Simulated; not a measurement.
Notes on CuAgO₂

```
CELL_PARAMETERS angstrom
5.93982 0.00000 0.00000
0.00000 2.84166 0.00000
-1.91246 0.00000 5.84908
ATOMIC_POSITIONS crystal
O 0.29690 0.50400 0.35610
O 0.70310 0.00400 0.14390
O 0.70310 0.49600 0.64390
O 0.29690 0.99600 0.85610
Cu 0.50000 0.00000 0.50000
Cu 0.50000 0.50000 0.00000
Ag 0.00000 0.00000 0.00000
Ag 0.00000 0.50000 0.50000
```

The numbers come from plane-wave PAW DFT: r2SCAN, with U_eff = 1.97 eV on Cu d (all-electron-ortho-atomic projectors), collinear spin, 500 eV, 3×6×3 Γ-centred k points, fermi-dirac occupations (width 0.1 eV). Nothing was relaxed.

The state carries no moments; the state need not be the lowest.

**Electronic structure.** Counting bands on this mesh leaves a gap of 0.27 eV, but it is narrow, so a finer mesh and a narrower smearing would have to settle it.
**Forces.** The largest is on O1 (and as large on other atoms): 0.45 eV/Å, components (0.10, -0.10, 0.43). It makes 69° with the line to a nearest neighbour, Cu5 at 1.89 Å.
**Charges.** Bader charges in e: Cu +1.22, Ag +0.71, O -0.96. In the mean Cu gives up most and O takes most.
**Contacts.** O–Cu at 1.89 Å: least valence density 0.77 e/Å³ and ELF 0.27 there. O–Ag at 2.21 Å: least valence density 0.48 e/Å³ and ELF 0.14 there. Both are smooth PAW fields, read partly inside the augmentation spheres.
**Stress.** The pressure is -7.0 GPa (compression positive), so with the atoms held at these fractions the cell would first shrink. The principal stresses -8.4, -8.3, -4.2 GPa differ, so its shape would change too.

Origin: a database entry at a rescaled volume. Caveats: the input typed no starting moments; the k mesh is coarse if the cell is a metal; the gap is not wide against the smearing.

The run behind this (8 atoms in its input) needed 1.9 min of wall time on one thread (processor not recorded). The program was a development build.
